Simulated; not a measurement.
**Calculated coordination and 17O quadrupole coupling for ScBiO3**

Cell: a Materials Project structure (computed, not necessarily an observed phase), taken as it stands.

```cif
data_ScBiO3
_symmetry_space_group_name_H-M 'Pnma'
_symmetry_Int_Tables_number 62
_cell_length_a 5.9097
_cell_length_b 8.1041
_cell_length_c 5.6006
_cell_angle_alpha 90.000
_cell_angle_beta 90.000
_cell_angle_gamma 90.000
loop_
_atom_site_label
_atom_site_type_symbol
_atom_site_symmetry_multiplicity
_atom_site_Wyckoff_symbol
_atom_site_fract_x
_atom_site_fract_y
_atom_site_fract_z
Sc Sc 4 b 0.5000 0.0000 0.0000
Bi Bi 4 c 0.0456 0.2500 0.0106
O9 O 4 c 0.5371 0.7500 0.1153
O10 O 8 d 0.8069 0.0577 0.1865
```

One atom of each set is listed.

All values are calculated (DFT, PBE, plane waves and PAW, scalar-relativistic, 420 eV cutoff, Γ-centred 4×3×5 k-points, Fermi–Dirac smearing 0.02 eV), not measured.

Q(17O) = -25.58 mb.

Problem. Rank these O sites by |C_Q|, smallest first.
A. O10: 2 Sc at 2.14–2.15 Å, 1 Bi at 2.32 Å; also 2 Bi at 2.77–2.86 Å
B. O9: 2 Sc at 2.14 Å, 2 Bi at 2.27–2.56 Å

Solution. A (1.51 MHz, η = 0.83), B (2.58 MHz, η = 0.12).

Like point charges on the first shell alone (each adding as 1/d³) would put O10 above O9: the covalent part of each bond and the atoms beyond the first shell count as well.

Without spin–orbit coupling the gradients at and beside Bi can be off by some per cent, at some sites by more.

The run behind this (20 atoms in its input) took 52 s of wall time on one thread of Arm Neoverse V1. Command: `dft run input.yaml --threads 1 --pin off --max-ram 2560MiB --backend cpu --events-out ev --progress --plain --runs-dir out`. The host was shared with other jobs. The program was a development build.
